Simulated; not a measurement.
Polymorphs of SrNbO₃

The calculation used an electronic-structure code, DFT r2SCAN, scalar-relativistic, plane waves, PAW. All cells share a 500 eV cutoff and Γ-centred k meshes spaced at most 0.3 Å⁻¹ (0.19 for metals, 2π included).

All energies are static (0 K, no zero-point motion). The comparison covers the computed candidates alone. For metals, differences of a few meV/atom aren't resolved. The magnetic state reached may not be the lowest. Magnetic atoms first started from parallel or listed moments, and other orders weren't tried. A dash marks a run without spin. The functional can misorder magnetic and non-magnetic phases.

```tsv
#	started from	space group	atoms	V (Å³/atom)	ΔE (meV/atom)	gap on mesh (eV)	net m per atom / largest site m (μB)
1	database cell	Pm-3m (No. 221)	5	13.2	0	0.00	0.03 / 0.07
2	hexagonal perovskite (2H) type	P6_3/mmc (No. 194)	10	14.2	308	0.00	-
```

The lowest structure: Space group Pm-3m (No. 221), cubic, a = 4.038 Å. Around Sr lie 12 O at 2.86 Å; around Nb lie 6 O at 2.02 Å; O has 2 Nb at 2.02 Å. Its energy against the elements is -3.09 eV/atom. Energies over the elements count from the lowest elemental structures computed at the same level (O₂ as a molecule), with no empirical corrections.

```xyz
5
Lattice="4.0379 0.0000 0.0000 0.0000 4.0379 0.0000 0.0000 0.0000 4.0379" Properties=species:S:1:pos:R:3 pbc="T T T"
Sr    2.0190    2.0190    2.0190
Nb    0.0000    0.0000    0.0000
O     0.0000    2.0190    0.0000
O     0.0000    0.0000    2.0190
O     2.0190    0.0000    0.0000
```

The second: Space group P6_3/mmc (No. 194), hexagonal, a = 5.753 Å, c = 4.965 Å. Sr has 12 O at 2.88–3.00 Å (next Nb at 3.55 Å); around Nb lie 6 O at 2.06 Å and 2 Nb at 2.48 Å; around O lie 2 Nb at 2.06 Å.

Run times: 7 of the runs behind this needed 7.4 s to 6.2 min of wall time each (median 2.5 min), on 1 to 4 threads of Arm Neoverse V1 or Intel Xeon Platinum 8488C (Sapphire Rapids), where recorded. Launch command of the longest: `dft run input.yaml --threads 1 --pin off --max-ram 2560MiB --backend cpu --events-out ev --progress --plain --runs-dir out`. Some hosts were shared, and the program was a development build.
